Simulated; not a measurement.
# AgI: biaxial against axial strain

The task, for AgI: strain the cell in the xy plane and along z independently.

Method: DFT PBEsol, scalar-relativistic, plane waves, PAW.

**1. The system as given**

The structure is tetragonal, space group P4/nmm (No. 129). The conventional cell has a = 4.471 Å, b = 4.471 Å, c = 6.645 Å, α = 90.00°, β = 90.00°, γ = 90.00°. Ag (site symmetry -4m2) is surrounded by 4 I at 2.91 Å and 4 Ag at 3.16 Å. I (site symmetry 4mm) is surrounded by 4 Ag at 2.91 Å.

Structure file:

```cif
data_structure
_symmetry_space_group_name_H-M 'P 1'
_symmetry_Int_Tables_number 1
_cell_length_a 4.4714
_cell_length_b 4.4714
_cell_length_c 6.6454
_cell_angle_alpha 90.000
_cell_angle_beta 90.000
_cell_angle_gamma 90.000
_cell_volume 132.86
loop_
_atom_site_label
_atom_site_type_symbol
_atom_site_fract_x
_atom_site_fract_y
_atom_site_fract_z
_atom_site_occupancy
Ag1 Ag 0.00000 0.00000 0.00000 1
Ag2 Ag 0.50000 0.50000 0.00000 1
I1 I 0.00000 0.50000 0.72082 1
I2 I 0.50000 0.00000 0.27918 1
```

The structure comes from the Materials Project (structure only).

**2. A first look at the start**

File input.yaml:

```yaml
crystal:
  lattice:
    - [4.47138773, 0.0, 0.0]
    - [0.0, 4.47138773, 0.0]
    - [0.0, 0.0, 6.6454011]
  atoms:
    - { symbol: Ag, position: [0.0, 0.0, 0.0] }
    - { symbol: Ag, position: [0.5, 0.5, 0.0] }
    - { symbol: I, position: [0.0, 0.5, 0.72081676] }
    - { symbol: I, position: [0.5, 0.0, 0.27918324] }
basis:
  ecutwfc: 420
kpoints:
  mp_grid: { grid: [4, 4, 4] }
hamiltonian:
  xc: pbesol
scf:
  occupations: { method: gaussian, width: 0.1 }
output:
  forces: true
  stress: true
  eigenvalues: true
```

Started as:

```bash
$ dft run input.yaml --threads 1 --pin off --max-ram 1228MiB --backend cpu --events-out ev --progress --plain --runs-dir out
```

What it wrote (excerpt; [...] marks lines left out):

```text
Warning: RAYON_NUM_THREADS=1 ignored (pool sized by the plan → 1); use --threads N
[...]
Pseudopotentials: kind: paw
Pseudopotential: Ag, paw, valence charge 19, recommended cutoff 420 eV (normal), Ag.paw
Pseudopotential: I, paw, valence charge 17, recommended cutoff 420 eV (normal), I.paw
Functional definition: PBEsol
[...]
Crystal: 4 atoms, lattice volume = 132.864 Å³
Basis set: ecut = 420 eV, 2599 PW (Γ), exchange–correlation on 60×60×90 points (8 copies of the dense FFT grid, shifted against one another)
Bands: 44, of which v1, the nominal top of the filled ones, is band 36 counted from 1 (35 counted from 0)
Symmetry: 16 space group operations
Space group: P4/nmm (ITA 129), of the structure as read, at distance tolerance 5.1e-5 Å
k-points: 18 of 64
[...]
SCF iter   1: F=—  HF=-29909.789263 eV  |F-HF|=—  |Δ(HF+E_count)|=         —  Δρ=4.33e-3  dr2=2.43e-2  ethr=1.77e-3  ⟨swp⟩=8.6  Hψ=3476  notcnv=0  defer=3
[...]
SCF iter   7: F=-29909.782778 eV  HF=-29909.782778 eV  |F-HF|=6.28e-8  |Δ(HF+E_count)|=   1.31e-6  Δρ=3.80e-6  dr2=2.55e-8  ethr=1.39e-10  ⟨swp⟩=10.7  Hψ=3586  notcnv=0
[...]
SCF converged after 7 iterations
Free energy (F): -29909.782778 eV
[...]
E sigma→0 (E₀):  -29909.782778 eV
Fermi energy:    7.563311 eV
[...]
--- Forces (eV/Å), atoms counted from 1 ---
  atom   1  Ag     0.00000000     0.00000000     0.00000000
  atom   2  Ag     0.00000000     0.00000000    -0.00000000
  atom   3  I      0.00000000     0.00000000     0.35652456
  atom   4  I      0.00000000     0.00000000    -0.35652456
[...]
--- Stress (GPa, compression-positive) ---
       -1.937196       0.000000       0.000000
        0.000000      -1.937196       0.000000
        0.000000       0.000000      -1.865933
  P = ⅓ Tr σ = -1.9134 GPa (-19.134 kbar)
--- Band table (eV; the first three rows and the last of 18) ---
[...]
```

It took 3.5 s on 1 thread of an x86-64 CPU, shared host; peak memory 0.46 GiB.

No relaxation comes first: the listed cell is the starting point.

**3. Zero of the scan**

input.yaml, as its differences from that of step 2:

```diff
@@ -13,3 +13,3 @@
 kpoints:
-  mp_grid: { grid: [4, 4, 4] }
+  mp_grid: { grid: [6, 6, 4] }
 hamiltonian:
@@ -17,3 +17,3 @@
 scf:
-  occupations: { method: gaussian, width: 0.1 }
+  occupations: { method: gaussian, width: 0.05 }
 output:
```

Started as:

```bash
$ dft run input.yaml --threads 1 --pin off --max-ram 1228MiB --backend cpu --events-out ev --progress --plain --runs-dir out
```

What it wrote (excerpt; [...] marks lines left out):

```text
Warning: RAYON_NUM_THREADS=1 ignored (pool sized by the plan → 1); use --threads N
[...]
Pseudopotentials: kind: paw
Pseudopotential: Ag, paw, valence charge 19, recommended cutoff 420 eV (normal), Ag.paw
Pseudopotential: I, paw, valence charge 17, recommended cutoff 420 eV (normal), I.paw
Functional definition: PBEsol
[...]
Crystal: 4 atoms, lattice volume = 132.864 Å³
Basis set: ecut = 420 eV, 2599 PW (Γ), exchange–correlation on 60×60×90 points (8 copies of the dense FFT grid, shifted against one another)
Bands: 44, of which v1, the nominal top of the filled ones, is band 36 counted from 1 (35 counted from 0)
Symmetry: 16 space group operations
Space group: P4/nmm (ITA 129), of the structure as read, at distance tolerance 5.1e-5 Å
k-points: 30 of 144
[...]
SCF iter   1: F=—  HF=-29909.802079 eV  |F-HF|=—  |Δ(HF+E_count)|=         —  Δρ=4.41e-3  dr2=2.56e-2  ethr=1.77e-3  ⟨swp⟩=8.2  Hψ=5776  notcnv=0  defer=12
[...]
SCF iter   7: F=-29909.795362 eV  HF=-29909.795362 eV  |F-HF|=6.73e-8  |Δ(HF+E_count)|=   1.46e-6  Δρ=4.37e-6  dr2=3.04e-8  ethr=1.39e-10  ⟨swp⟩=10.8  Hψ=6060  notcnv=0
[...]
SCF converged after 7 iterations
Free energy (F): -29909.795362 eV
[...]
E sigma→0 (E₀):  -29909.795362 eV
Fermi energy:    7.558487 eV
[...]
--- Forces (eV/Å), atoms counted from 1 ---
  atom   1  Ag     0.00000000     0.00000000     0.00000000
  atom   2  Ag     0.00000000     0.00000000    -0.00000000
  atom   3  I      0.00000000     0.00000000     0.36094266
  atom   4  I     -0.00000000     0.00000000    -0.36094266
[...]
--- Stress (GPa, compression-positive) ---
       -2.009097       0.000000       0.000000
        0.000000      -2.009097       0.000000
        0.000000       0.000000      -1.885434
  P = ⅓ Tr σ = -1.9679 GPa (-19.679 kbar)
--- Band table (eV; the first three rows and the last of 30) ---
[...]
```

Run time: 4.7 s. Hardware: 1 thread of an x86-64 CPU, shared host; peak memory 0.49 GiB.

The reference gives a free energy of -29909.7954 eV, pressure -1.97 GPa, largest force 0.361 eV/Å and gap on the mesh 1.36 eV.

**4. Next: biaxial against axial strain**

The cell is strained by p along both x and y and by q along z, with fractional coordinates fixed.

**5. Point p = -0.050, q = -0.050**

input.yaml, as its differences from that of step 3:

```diff
@@ -2,5 +2,5 @@
   lattice:
-    - [4.47138773, 0.0, 0.0]
-    - [0.0, 4.47138773, 0.0]
-    - [0.0, 0.0, 6.6454011]
+    - [4.2478183435, 0.0, 0.0]
+    - [0.0, 4.2478183435, 0.0]
+    - [0.0, 0.0, 6.313131045]
   atoms:
```

Started as:

```bash
$ dft run input.yaml --threads 1 --pin off --max-ram 1228MiB --backend cpu --events-out ev --progress --plain --runs-dir out
```

What it wrote (excerpt; [...] marks lines left out):

```text
Warning: RAYON_NUM_THREADS=1 ignored (pool sized by the plan → 1); use --threads N
[...]
Pseudopotentials: kind: paw
Pseudopotential: Ag, paw, valence charge 19, recommended cutoff 420 eV (normal), Ag.paw
Pseudopotential: I, paw, valence charge 17, recommended cutoff 420 eV (normal), I.paw
Functional definition: PBEsol
[...]
Crystal: 4 atoms, lattice volume = 113.914 Å³
Basis set: ecut = 420 eV, 2221 PW (Γ), exchange–correlation on 60×60×90 points (8 copies of the dense FFT grid, shifted against one another)
Bands: 44, of which v1, the nominal top of the filled ones, is band 36 counted from 1 (35 counted from 0)
Symmetry: 16 space group operations
Space group: P4/nmm (ITA 129), of the structure as read, at distance tolerance 4.8e-5 Å
k-points: 30 of 144
[...]
SCF iter   1: F=—  HF=-29909.691749 eV  |F-HF|=—  |Δ(HF+E_count)|=         —  Δρ=4.62e-3  dr2=2.27e-2  ethr=1.77e-3  ⟨swp⟩=8.6  Hψ=5896  notcnv=0  defer=8
[...]
SCF iter   7: F=-29909.685991 eV  HF=-29909.685991 eV  |F-HF|=1.84e-8  |Δ(HF+E_count)|=   4.68e-7  Δρ=3.71e-6  dr2=1.81e-8  ethr=1.39e-10  ⟨swp⟩=10.3  Hψ=5901  notcnv=0
[...]
SCF converged after 7 iterations
Free energy (F): -29909.685991 eV
[...]
E sigma→0 (E₀):  -29909.685991 eV
Fermi energy:    10.035551 eV
[...]
--- Forces (eV/Å), atoms counted from 1 ---
  atom   1  Ag    -0.00000000     0.00000000     0.00000000
  atom   2  Ag     0.00000000     0.00000000     0.00000000
  atom   3  I      0.00000000     0.00000000    -1.05428370
  atom   4  I     -0.00000000     0.00000000     1.05428370
[...]
--- Stress (GPa, compression-positive) ---
        4.642876       0.000000      -0.000000
        0.000000       4.642876       0.000000
       -0.000000       0.000000       5.463445
  P = ⅓ Tr σ = 4.9164 GPa (49.164 kbar)
--- Band table (eV; the first three rows and the last of 30) ---
[...]
```

Run time: 4.3 s. Hardware: 1 thread of an x86-64 CPU, shared host; peak memory 0.48 GiB.

**6. p = -0.050, q = 0.000**

input.yaml, as its differences from that of step 5:

```diff
@@ -4,3 +4,3 @@
     - [0.0, 4.2478183435, 0.0]
-    - [0.0, 0.0, 6.313131045]
+    - [0.0, 0.0, 6.6454011]
   atoms:
```

Started as:

```bash
$ dft run input.yaml --threads 1 --pin off --max-ram 1228MiB --backend cpu --events-out ev --progress --plain --runs-dir out
```

What it wrote (excerpt; [...] marks lines left out):

```text
[...]
SCF converged after 7 iterations
Free energy (F): -29909.819900 eV
[...]
E sigma→0 (E₀):  -29909.819900 eV
Fermi energy:    9.127849 eV
[...]
--- Forces (eV/Å), atoms counted from 1 ---
  atom   1  Ag     0.00000000     0.00000000     0.00000000
  atom   2  Ag     0.00000000     0.00000000    -0.00000000
  atom   3  I      0.00000000     0.00000000    -0.37567372
  atom   4  I      0.00000000     0.00000000     0.37567372
[...]
--- Stress (GPa, compression-positive) ---
        1.829618       0.000000       0.000000
        0.000000       1.829618       0.000000
        0.000000       0.000000       1.803183
  P = ⅓ Tr σ = 1.8208 GPa (18.208 kbar)
--- Band table (eV; the first three rows and the last of 30) ---
[...]
```

Run time: 4.2 s. Hardware: 1 thread of an x86-64 CPU, shared host; peak memory 0.48 GiB.

**7. Point p = -0.050, q = 0.050**

input.yaml, as its differences from that of step 6:

```diff
@@ -4,3 +4,3 @@
     - [0.0, 4.2478183435, 0.0]
-    - [0.0, 0.0, 6.6454011]
+    - [0.0, 0.0, 6.977671155]
   atoms:
```

Started as:

```bash
$ dft run input.yaml --threads 1 --pin off --max-ram 1228MiB --backend cpu --events-out ev --progress --plain --runs-dir out
```

What it wrote (excerpt; [...] marks lines left out):

```text
[...]
SCF converged after 7 iterations
Free energy (F): -29909.828860 eV
[...]
E sigma→0 (E₀):  -29909.828860 eV
Fermi energy:    8.301786 eV
[...]
--- Forces (eV/Å), atoms counted from 1 ---
  atom   1  Ag     0.00000000     0.00000000     0.00000000
  atom   2  Ag     0.00000000     0.00000000     0.00000000
  atom   3  I      0.00000000     0.00000000     0.19511150
  atom   4  I      0.00000000     0.00000000    -0.19511150
[...]
--- Stress (GPa, compression-positive) ---
       -0.149564       0.000000       0.000000
        0.000000      -0.149564       0.000000
        0.000000       0.000000      -1.225661
  P = ⅓ Tr σ = -0.5083 GPa (-5.083 kbar)
--- Band table (eV; the first three rows and the last of 30) ---
[...]
```

It took 4.3 s on 1 thread of an x86-64 CPU, shared host; peak memory 0.49 GiB.

**8. At p = 0.000, q = -0.050**

input.yaml, as its differences from that of step 7:

```diff
@@ -2,5 +2,5 @@
   lattice:
-    - [4.2478183435, 0.0, 0.0]
-    - [0.0, 4.2478183435, 0.0]
-    - [0.0, 0.0, 6.977671155]
+    - [4.47138773, 0.0, 0.0]
+    - [0.0, 4.47138773, 0.0]
+    - [0.0, 0.0, 6.313131045]
   atoms:
```

Started as:

```bash
$ dft run input.yaml --threads 1 --pin off --max-ram 1228MiB --backend cpu --events-out ev --progress --plain --runs-dir out
```

What it wrote (excerpt; [...] marks lines left out):

```text
Warning: RAYON_NUM_THREADS=1 ignored (pool sized by the plan → 1); use --threads N
[...]
Pseudopotentials: kind: paw
Pseudopotential: Ag, paw, valence charge 19, recommended cutoff 420 eV (normal), Ag.paw
Pseudopotential: I, paw, valence charge 17, recommended cutoff 420 eV (normal), I.paw
Functional definition: PBEsol
[...]
Crystal: 4 atoms, lattice volume = 126.220 Å³
Basis set: ecut = 420 eV, 2477 PW (Γ), exchange–correlation on 60×60×90 points (8 copies of the dense FFT grid, shifted against one another)
Bands: 44, of which v1, the nominal top of the filled ones, is band 36 counted from 1 (35 counted from 0)
Symmetry: 16 space group operations
Space group: P4/nmm (ITA 129), of the structure as read, at distance tolerance 5.0e-5 Å
k-points: 30 of 144
[...]
SCF iter   1: F=—  HF=-29909.834127 eV  |F-HF|=—  |Δ(HF+E_count)|=         —  Δρ=4.40e-3  dr2=2.35e-2  ethr=1.77e-3  ⟨swp⟩=8.6  Hψ=5862  notcnv=0  defer=8
[...]
SCF iter   7: F=-29909.827943 eV  HF=-29909.827943 eV  |F-HF|=3.53e-8  |Δ(HF+E_count)|=   9.93e-7  Δρ=4.01e-6  dr2=2.21e-8  ethr=1.39e-10  ⟨swp⟩=10.7  Hψ=5891  notcnv=0
[...]
SCF converged after 7 iterations
Free energy (F): -29909.827943 eV
[...]
E sigma→0 (E₀):  -29909.827943 eV
Fermi energy:    8.360677 eV
[...]
--- Forces (eV/Å), atoms counted from 1 ---
  atom   1  Ag    -0.00000000     0.00000000     0.00000000
  atom   2  Ag     0.00000000     0.00000000     0.00000000
  atom   3  I      0.00000000     0.00000000    -0.11660594
  atom   4  I     -0.00000000     0.00000000     0.11660594
[...]
--- Stress (GPa, compression-positive) ---
       -0.419041       0.000000      -0.000000
        0.000000      -0.419041       0.000000
       -0.000000       0.000000       0.380506
  P = ⅓ Tr σ = -0.1525 GPa (-1.525 kbar)
--- Band table (eV; the first three rows and the last of 30) ---
[...]
```

It took 4.5 s on 1 thread of an x86-64 CPU, shared host; peak memory 0.48 GiB.

**9. Point p = 0.000, q = 0.050**

input.yaml, as its differences from that of step 8:

```diff
@@ -4,3 +4,3 @@
     - [0.0, 4.47138773, 0.0]
-    - [0.0, 0.0, 6.313131045]
+    - [0.0, 0.0, 6.977671155]
   atoms:
```

Started as:

```bash
$ dft run input.yaml --threads 1 --pin off --max-ram 1228MiB --backend cpu --events-out ev --progress --plain --runs-dir out
```

What it wrote (excerpt; [...] marks lines left out):

```text
[...]
SCF converged after 7 iterations
Free energy (F): -29909.676993 eV
[...]
E sigma→0 (E₀):  -29909.676993 eV
Fermi energy:    6.826699 eV
[...]
--- Forces (eV/Å), atoms counted from 1 ---
  atom   1  Ag     0.00000000     0.00000000     0.00000000
  atom   2  Ag     0.00000000     0.00000000     0.00000000
  atom   3  I     -0.00000000     0.00000000     0.76373540
  atom   4  I     -0.00000000     0.00000000    -0.76373540
[...]
--- Stress (GPa, compression-positive) ---
       -3.075757       0.000000       0.000000
        0.000000      -3.075757       0.000000
        0.000000       0.000000      -3.763864
  P = ⅓ Tr σ = -3.3051 GPa (-33.051 kbar)
--- Band table (eV; the first three rows and the last of 30) ---
[...]
```

Wall time 4.6 s (1 thread of an x86-64 CPU, shared host); peak memory 0.5 GiB.

**10. p = 0.050, q = -0.050**

input.yaml, as its differences from that of step 9:

```diff
@@ -2,5 +2,5 @@
   lattice:
-    - [4.47138773, 0.0, 0.0]
-    - [0.0, 4.47138773, 0.0]
-    - [0.0, 0.0, 6.977671155]
+    - [4.6949571165, 0.0, 0.0]
+    - [0.0, 4.6949571165, 0.0]
+    - [0.0, 0.0, 6.313131045]
   atoms:
```

Started as:

```bash
$ dft run input.yaml --threads 1 --pin off --max-ram 1228MiB --backend cpu --events-out ev --progress --plain --runs-dir out
```

What it wrote (excerpt; [...] marks lines left out):

```text
[...]
SCF converged after 7 iterations
Free energy (F): -29909.668824 eV
[...]
E sigma→0 (E₀):  -29909.668824 eV
Fermi energy:    6.931129 eV
[...]
--- Forces (eV/Å), atoms counted from 1 ---
  atom   1  Ag     0.00000000     0.00000000     0.00000000
  atom   2  Ag     0.00000000     0.00000000     0.00000000
  atom   3  I      0.00000000     0.00000000     0.49947540
  atom   4  I      0.00000000     0.00000000    -0.49947540
[...]
--- Stress (GPa, compression-positive) ---
       -3.215813       0.000000       0.000000
        0.000000      -3.215813       0.000000
        0.000000       0.000000      -2.342431
  P = ⅓ Tr σ = -2.9247 GPa (-29.247 kbar)
--- Band table (eV; the first three rows and the last of 30) ---
[...]
```

Run time: 4.9 s. Hardware: 1 thread of an x86-64 CPU, shared host; peak memory 0.5 GiB.

**11. At p = 0.050, q = 0.000**

input.yaml, as its differences from that of step 10:

```diff
@@ -4,3 +4,3 @@
     - [0.0, 4.6949571165, 0.0]
-    - [0.0, 0.0, 6.313131045]
+    - [0.0, 0.0, 6.6454011]
   atoms:
```

Started as:

```bash
$ dft run input.yaml --threads 1 --pin off --max-ram 1228MiB --backend cpu --events-out ev --progress --plain --runs-dir out
```

What it wrote (excerpt; [...] marks lines left out):

```text
[...]
SCF converged after 7 iterations
Free energy (F): -29909.528753 eV
[...]
E sigma→0 (E₀):  -29909.528753 eV
Fermi energy:    6.221080 eV
[...]
--- Forces (eV/Å), atoms counted from 1 ---
  atom   1  Ag     0.00000000     0.00000000    -0.00000000
  atom   2  Ag     0.00000000     0.00000000     0.00000000
  atom   3  I     -0.00000000     0.00000000     0.83737926
  atom   4  I     -0.00000000     0.00000000    -0.83737926
[...]
--- Stress (GPa, compression-positive) ---
       -4.022919       0.000000       0.000000
        0.000000      -4.022919       0.000000
        0.000000       0.000000      -3.745719
  P = ⅓ Tr σ = -3.9305 GPa (-39.305 kbar)
--- Band table (eV; the first three rows and the last of 30) ---
[...]
```

It took 5 s on 1 thread of an x86-64 CPU, shared host; peak memory 0.51 GiB.

**12. Point p = 0.050, q = 0.050**

input.yaml, as its differences from that of step 11:

```diff
@@ -4,3 +4,3 @@
     - [0.0, 4.6949571165, 0.0]
-    - [0.0, 0.0, 6.6454011]
+    - [0.0, 0.0, 6.977671155]
   atoms:
```

Started as:

```bash
$ dft run input.yaml --threads 1 --pin off --max-ram 1228MiB --backend cpu --events-out ev --progress --plain --runs-dir out
```

What it wrote (excerpt; [...] marks lines left out):

```text
Warning: RAYON_NUM_THREADS=1 ignored (pool sized by the plan → 1); use --threads N
[...]
Pseudopotentials: kind: paw
Pseudopotential: Ag, paw, valence charge 19, recommended cutoff 420 eV (normal), Ag.paw
Pseudopotential: I, paw, valence charge 17, recommended cutoff 420 eV (normal), I.paw
Functional definition: PBEsol
[...]
Crystal: 4 atoms, lattice volume = 153.806 Å³
Basis set: ecut = 420 eV, 2991 PW (Γ), exchange–correlation on 64×64×96 points (8 copies of the dense FFT grid, shifted against one another)
Bands: 44, of which v1, the nominal top of the filled ones, is band 36 counted from 1 (35 counted from 0)
Symmetry: 16 space group operations
Space group: P4/nmm (ITA 129), of the structure as read, at distance tolerance 5.4e-5 Å
k-points: 30 of 144
[...]
SCF iter   1: F=—  HF=-29909.338519 eV  |F-HF|=—  |Δ(HF+E_count)|=         —  Δρ=4.28e-3  dr2=3.17e-2  ethr=1.77e-3  ⟨swp⟩=8.1  Hψ=5698  notcnv=0  defer=16
[...]
SCF iter   7: F=-29909.329996 eV  HF=-29909.329996 eV  |F-HF|=2.63e-7  |Δ(HF+E_count)|=   3.13e-6  Δρ=4.80e-6  dr2=7.35e-8  ethr=1.39e-10  ⟨swp⟩=8.8  Hψ=6321  notcnv=0
[...]
SCF converged after 7 iterations
Free energy (F): -29909.329996 eV
[...]
E sigma→0 (E₀):  -29909.329996 eV
Fermi energy:    5.571507 eV
[...]
--- Forces (eV/Å), atoms counted from 1 ---
  atom   1  Ag     0.00000000     0.00000000    -0.00000000
  atom   2  Ag     0.00000000     0.00000000    -0.00000000
  atom   3  I     -0.00000000     0.00000000     1.12312556
  atom   4  I     -0.00000000     0.00000000    -1.12312556
[...]
--- Stress (GPa, compression-positive) ---
       -4.508084       0.000000       0.000000
        0.000000      -4.508084       0.000000
        0.000000       0.000000      -4.913452
  P = ⅓ Tr σ = -4.6432 GPa (-46.432 kbar)
--- Band table (eV; the first three rows and the last of 30) ---
[...]
```

Wall time 5.6 s (1 thread of an x86-64 CPU, shared host); peak memory 0.52 GiB.

**13. Point p = -0.050, q = -0.025**

input.yaml, as its differences from that of step 12:

```diff
@@ -2,5 +2,5 @@
   lattice:
-    - [4.6949571165, 0.0, 0.0]
-    - [0.0, 4.6949571165, 0.0]
-    - [0.0, 0.0, 6.977671155]
+    - [4.2478183435, 0.0, 0.0]
+    - [0.0, 4.2478183435, 0.0]
+    - [0.0, 0.0, 6.4792660725]
   atoms:
```

Started as:

```bash
$ dft run input.yaml --threads 1 --pin off --max-ram 1228MiB --backend cpu --events-out ev --progress --plain --runs-dir out
```

What it wrote (excerpt; [...] marks lines left out):

```text
Warning: RAYON_NUM_THREADS=1 ignored (pool sized by the plan → 1); use --threads N
[...]
Pseudopotentials: kind: paw
Pseudopotential: Ag, paw, valence charge 19, recommended cutoff 420 eV (normal), Ag.paw
Pseudopotential: I, paw, valence charge 17, recommended cutoff 420 eV (normal), I.paw
Functional definition: PBEsol
[...]
Crystal: 4 atoms, lattice volume = 116.912 Å³
Basis set: ecut = 420 eV, 2237 PW (Γ), exchange–correlation on 60×60×90 points (8 copies of the dense FFT grid, shifted against one another)
Bands: 44, of which v1, the nominal top of the filled ones, is band 36 counted from 1 (35 counted from 0)
Symmetry: 16 space group operations
Space group: P4/nmm (ITA 129), of the structure as read, at distance tolerance 4.9e-5 Å
k-points: 30 of 144
[...]
SCF iter   1: F=—  HF=-29909.775796 eV  |F-HF|=—  |Δ(HF+E_count)|=         —  Δρ=4.57e-3  dr2=2.28e-2  ethr=1.77e-3  ⟨swp⟩=8.4  Hψ=5873  notcnv=0  defer=8
[...]
SCF iter   7: F=-29909.770067 eV  HF=-29909.770067 eV  |F-HF|=2.16e-8  |Δ(HF+E_count)|=   5.16e-7  Δρ=4.34e-6  dr2=2.49e-8  ethr=1.39e-10  ⟨swp⟩=10.5  Hψ=5928  notcnv=0
[...]
SCF converged after 7 iterations
Free energy (F): -29909.770067 eV
[...]
E sigma→0 (E₀):  -29909.770067 eV
Fermi energy:    9.570812 eV
[...]
--- Forces (eV/Å), atoms counted from 1 ---
  atom   1  Ag     0.00000000     0.00000000     0.00000000
  atom   2  Ag     0.00000000     0.00000000     0.00000000
  atom   3  I      0.00000000     0.00000000    -0.70092932
  atom   4  I      0.00000000     0.00000000     0.70092932
[...]
--- Stress (GPa, compression-positive) ---
        3.116452       0.000000       0.000000
        0.000000       3.116452       0.000000
        0.000000       0.000000       3.549695
  P = ⅓ Tr σ = 3.2609 GPa (32.609 kbar)
--- Band table (eV; the first three rows and the last of 30) ---
[...]
```

Run time: 5.5 s. Hardware: 1 thread of an x86-64 CPU, shared host; peak memory 0.48 GiB.

[end of part 1 of 2]
